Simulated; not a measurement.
The system is GeSe.

```
CELL_PARAMETERS angstrom
10.79000 0.00000 0.00000
0.00000 3.82000 0.00000
0.00000 0.00000 4.38000
ATOMIC_POSITIONS crystal
Se 0.14800 0.25000 0.50300
Se 0.64800 0.25000 0.99700
Se 0.35200 0.75000 0.00300
Se 0.85200 0.75000 0.49700
Ge 0.87900 0.25000 0.10600
Ge 0.37900 0.25000 0.39400
Ge 0.62100 0.75000 0.60600
Ge 0.12100 0.75000 0.89400
```

| Quantity | Value |
| --- | --- |
| Program | unnamed code |
| Task | relaxation of cell and atoms |
| Functional | PBE |
| Dispersion | D4 |
| Potentials or basis | built-in PAW |
| Cutoff | 420 eV (not typed: the program's choice for these potentials) |
| k mesh | 3 × 7 × 6 |
| Occupations | fermi-dirac, width 0.05 eV |
| Spin | no spin polarisation |

At the start: volume 22.57 Å³/atom.

Q: How do energy, volume and symmetry change on relaxing?

A: It ends after 7 steps and the volume is 22.35 Å³/atom (-1.0 %); space group Pnma (No. 62, to 0.05 Å).

Step by step:
| step | energy change (eV) | largest force (eV/Å) | volume (Å³) |
| --- | --- | --- | --- |
| 1 | 0.0000 | 0.2514 | 180.53 |
| 2 | -0.0050 | 0.1359 | 176.28 |
| 3 | -0.0259 | 0.0429 | 179.31 |
| 4 | -0.0281 | 0.0134 | 177.90 |
| 5 | -0.0289 | 0.0098 | 178.70 |
| 6 | -0.0289 | 0.0051 | 178.80 |
| 7 | -0.0287 | 0.0052 | 178.80 |

Final structure:
```
CELL_PARAMETERS angstrom
10.78074 0.00000 0.00000
0.00000 3.86397 0.00000
0.00000 0.00000 4.29219
ATOMIC_POSITIONS crystal
Se 0.14427 0.25000 0.49538
Se 0.64427 0.25000 0.00462
Se 0.35573 0.75000 0.99538
Se 0.85573 0.75000 0.50462
Ge 0.87989 0.25000 0.10586
Ge 0.37989 0.25000 0.39414
Ge 0.62011 0.75000 0.60586
Ge 0.12011 0.75000 0.89414
```

Caveat: the plane-wave basis is chosen anew once the cell has moved, so the energies of steps on either side of that aren't comparable.

Run time: the PBE+D4 cell relaxation behind this (8 atoms in its input) needed 61 s of wall time on 4 threads of Intel Xeon at 2.7 GHz, with a peak memory of 0.83 GiB. Command: `dft run input.yaml --threads 4 --pin off --max-ram 11264MiB --backend cpu --events-out ev --progress --plain --runs-dir out`. The host was shared with other jobs. The program was a development build.
